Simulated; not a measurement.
**Field gradients of Li₃SbS₄ from run to run**

Cell of run 1: a computed structure from the Materials Project (it need not be an observed phase), taken as it stands.

Space group Pmn2_1 (No. 31); a = 7.9603, b = 6.8495, c = 6.4136 Å.

```csv
site,Wyckoff,site symmetry,x,y,z
Li1,2a,m..,0.0000,0.1562,0.5035
Li2,4b,1,0.2451,0.3251,0.9965
Sb,2a,m..,0.0000,0.8264,0.9953
S9,2a,m..,0.0000,0.1484,0.1192
S10,2a,m..,0.0000,0.8202,0.6290
S11,4b,1,0.2414,0.6650,0.1156
```

One atom of each set is listed.

All runs are DFT with the program (plane waves and PAW, scalar-relativistic unless spin–orbit coupling is named, Γ-centred meshes, Fermi–Dirac smearing where given) in this cell.

Run 1: PBE, gradients read without the response of the cores, atoms as given; 420 eV, 4×4×5 k-points, smearing 0.02 eV.
Run 2: r2SCAN, gradients read without the response of the cores, atoms as given; 500 eV, 4×4×5 k-points, smearing 0.02 eV.
Run 3: PBE with spin–orbit coupling, gradients read without the response of the cores, atoms as given; 420 eV, 4×4×5 k-points, smearing 0.02 eV.

| run | Sb V_zz (η) | S9 V_zz (η) | S10 V_zz (η) | S11 V_zz (η) |
| --- | --- | --- | --- | --- |
| 1 | 0.65 (0.01) | 20.0 (0.09) | 20.1 (0.05) | 19.90 (0.02) |
| 2 | 0.66 (0.08) | 19.99 (0.08) | 20.0 (0.05) | 19.87 (0.02) |
| 3 | ? | ? | ? | ? |

V_zz in 10²¹ V/m²; 4 of the 6 sets of like atoms are followed.

Question: Estimate the row of run 3.

Answer: Sb: 0.65 (0.01); S9: 20.1 (0.09); S10: 20.2 (0.05); S11: 19.95 (0.02). It lies nearest to run 1, from whose tensors on these sites it differs by 0.05 at most (largest principal value of the difference, on S9). Taken one at a time, the functional (r2SCAN with its higher cutoff) moves the tensors on these sites by up to 0.07 (largest principal value of the change, on S10), spin–orbit coupling by 0.05 (S9).

In runs 1, 3 the atoms aren't at the calculated equilibrium (largest force 0.26, 0.26 eV/Å).

Time and hardware: 3 timed runs behind this (inputs of 16 atoms) took 20 s to 3.2 min of wall time each, on one thread of AMD EPYC 9R45 (Zen 5). Launch command: `dft run input.yaml --threads 1 --pin off --max-ram 3072MiB --backend cpu --events-out ev --progress --plain --runs-dir out`. The hosts were shared, so the times are rough. The program was a development build.
